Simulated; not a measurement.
The calculation used DFT PBE, scalar-relativistic, plane waves, PAW. All cells share a 420 eV cutoff and Γ-centred k meshes spaced at most about 0.3 Å⁻¹ (about 0.25 or finer for metals, 2π included). No spin polarisation.

Each guess is relaxed in cell and atoms at zero pressure, on a coarse mesh first where it starts far from rest and then on a converged one. The steps can't lower the symmetry of the start, but it can rise. Energies are static (0 K, no zero-point motion).

Two unrelaxed guesses for ZnSn2N2:

A.

Space group P4mm (No. 99). a = 4.268 Å, b = 4.268 Å, c = 6.035 Å, α = 90.00°, β = 90.00°, γ = 90.00°
| atom | site | symmetry | x | y | z |
| --- | --- | --- | --- | --- | --- |
| Zn | 1b | 4mm | 0.5000 | 0.5000 | 0.6188 |
| Sn | 2c | 2mm. | 0.5000 | 0.0000 | 0.0467 |
| N | 1b | 4mm | 0.5000 | 0.5000 | 0.9857 |
| N | 1a | 4mm | 0.0000 | 0.0000 | 0.8028 |

B.

Space group R-3m:H (No. 166). a = 5.476 Å, b = 5.476 Å, c = 12.294 Å, α = 90.00°, β = 90.00°, γ = 120.00°
```
atom  site  symmetry       x       y       z
  Zn    3a       -3m  0.0000  0.0000  0.0000
  Sn    6c        3m  0.3333  0.6667  0.4520
   N    6c        3m  0.3333  0.6667  0.2166
```

Question: Where do they end, and which end is lower?

Answer: B ends lower, by 187 meV/atom. A: P4mm at 22.0 Å³/atom → P4mm at 18.8 Å³/atom; B: R-3m at 21.3 Å³/atom → R-3m at 23.5 Å³/atom. Counting N atoms around Sn and Zn (those within 1.25 times the shortest such distance or 1.15 times the sum of covalent radii; a plus sign parts nearer from farther groups; the shortest distance is added where it is long for a bond), the end of A has Zn 1, Sn 4 and the end of B has Zn 6+6 from 3.6 Å, Sn 7 from 3.2 Å. The end of B holds N–N pairs as short as in free N₂ molecules (shortest 1.12 Å); in the end of A the shortest N–N distance is 3.09 Å. End of A. Conventional cell: a = 4.345 Å, c = 4.988 Å. Zn is surrounded by 1 N at 1.92 Å; Sn is surrounded by 4 N at 2.27–2.36 Å; N on its first site has 1 Zn at 1.92 Å and 4 Sn at 2.36 Å; 1 more site not described. End of B. Conventional cell: a = 5.467 Å, c = 13.608 Å. Zn has 2 Sn at 2.74 Å; around Sn lies 1 Zn at 2.74 Å; N has 1 N at 1.12 Å.

Cells without such a test can be saddle points. Shaken at random and relaxed again, the end of A falls into a cell with space group Pm (No. 6), 0.33 eV/atom lower, so it is a saddle point or a shallow minimum. Neither end is the lowest form computed: that has space group C2 (No. 5) and lies 207 meV/atom below the better end. Even the lowest of the cells shown lies +0.45 eV/atom against the elements. Some candidate types were left out of the draw beforehand, so a known form may be missing.
